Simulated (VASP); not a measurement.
Crystal: NaBi.

```
CELL_PARAMETERS angstrom
3.40520 0.00000 0.00000
0.00000 3.40520 0.00000
0.00000 0.00000 4.86714
ATOMIC_POSITIONS crystal
Na 0.50000 0.50000 0.50000
Bi 0.00000 0.00000 0.00000
```

The cell is a database's computed one.

| Quantity | Value |
| --- | --- |
| Program | VASP 6.6.1 |
| Task | relaxation of cell and atoms |
| Functional | PBEsol |
| Potentials or basis | VASP PAW PBE potentials, release 64 (Na_pv, Bi_d) |
| Cutoff | 600 eV |
| k mesh | 12 × 12 × 10 |
| Occupations | gaussian, width 0.1 eV |
| Spin | no spin polarisation |

At the start: pressure -0.6 GPa; volume 28.22 Å³/atom.

Q: Where does the relaxation end?

A: Over 7 steps the energy falls by 2.0 meV/atom and the volume is 27.73 Å³/atom (-1.7 %); space group P4/mmm (No. 123, to 0.05 Å).

The path:
```
step  energy change (eV)  largest force (eV/Å)  pressure (GPa)  volume (Å³)
   1              0.0000                0.0000           -0.63        56.44
   2             -0.0034                0.0000           -0.09        55.53
   3             -0.0037                0.0000            0.10        55.25
   4             -0.0037                0.0000            0.11        55.22
   5             -0.0039                0.0000            0.06        55.33
   6             -0.0040                0.0000            0.02        55.43
   7             -0.0040                0.0000            0.01        55.45
```

Final structure:
```yaml
crystal:
  lattice:
    - [3.36461, 0.00000, 0.00000]
    - [0.00000, 3.36461, 0.00000]
    - [0.00000, 0.00000, 4.89841]
  atoms:
    - { symbol: Na, position: [0.50000, 0.50000, 0.50000] }
    - { symbol: Bi, position: [0.00000, 0.00000, 0.00000] }
```

Caveat: the PAW data sets were made with another functional, which shifts forces and pressure a little.

Cost: the PBEsol cell relaxation behind this (2 atoms in its input) needed 6.4 min (wall time) on one MPI rank of Intel Xeon Platinum 8488C (Sapphire Rapids). Command: `mpirun -np 1 vasp_std > vasp.out`. The host was shared with other jobs.
